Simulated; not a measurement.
CH₄ (I-43m) from a database of computed structures, relaxed with r2SCAN+rVV10, was run in a plane-wave code under altered settings. All numbers are computed, without spin polarisation but where a row says otherwise.

```yaml
crystal:
  lattice:
    - [-2.25269, 2.25269, 2.25269]
    - [2.25269, -2.25269, 2.25269]
    - [2.25269, 2.25269, -2.25269]
  atoms:
    - { symbol: H, position: [0.00000, 0.00000, 0.72093] }
    - { symbol: H, position: [0.72093, 0.00000, 0.00000] }
    - { symbol: H, position: [0.00000, 0.72093, 0.00000] }
    - { symbol: H, position: [0.27907, 0.27907, 0.27907] }
    - { symbol: C, position: [0.00000, 0.00000, 0.00000] }
```

The base run's other keys:
```yaml
kpoints:
  mp_grid: { grid: [4, 4, 4] }
hamiltonian:
  xc: hse06
scf:
  occupations: { method: fixed }
  n_extra_bands: 5
```

It takes 10 iterations with 935 plane waves at 420 eV and 8 k points, and leaves a mean stress of +0.69 GPa. The gap over this mesh is 9.461 eV. It ran on 4 threads of Intel(R) Xeon(R) Processor @ 2.50GHz (Skylake/Cascade Lake), with other jobs on the host.

Outcomes, with energy and stress as changes against the base:
```tsv
setting	outcome	ΔF (meV/atom)	Δ mean stress (GPa)	gap on the mesh (eV)	iterations	wall time
PBE hybrid, exx coeff 1.0, omega 0.1 1/Å	converged	–	-3.5	15.629	19	8.8 s
scf.exx.q_mesh: [3, 3, 3]	refused	–	–	–	–	0.28 s
scf.mixing.ndim: 30	converged	0.0	0.0	9.461	10	7.7 s
```
A dash marks a value that wasn't obtained or can't be compared. Stress is positive in compression. The base took 7.7 s.

- PBE hybrid, exx coeff 1.0, omega 0.1 1/Å. That is 100 % exact exchange, screened with ω = 0.1 1/Å, against HSE06's 25 % screened at 0.208 1/Å. The mean stress moves by -3.5 GPa and the gap on the mesh by +6.169 eV (to 15.629). Totals of different functionals aren't comparable. The program warns that on this mesh the truncation of the exchange isn't bounded, so part of the change can be an error of the mesh.
- scf.exx.q_mesh: [3, 3, 3]. It is rejected at once. Error: invalid value for `scf.exx.q_mesh`: must divide elementwise kpoints.mp_grid.grid

Within 1 meV an atom, 0.1 GPa and 0.005 eV of the base stay: scf.mixing.ndim: 30.

The stress of a hybrid is loosely converged in these runs.

The meshes of the hybrids are coarse, so their gaps aren't converged to the digits shown.
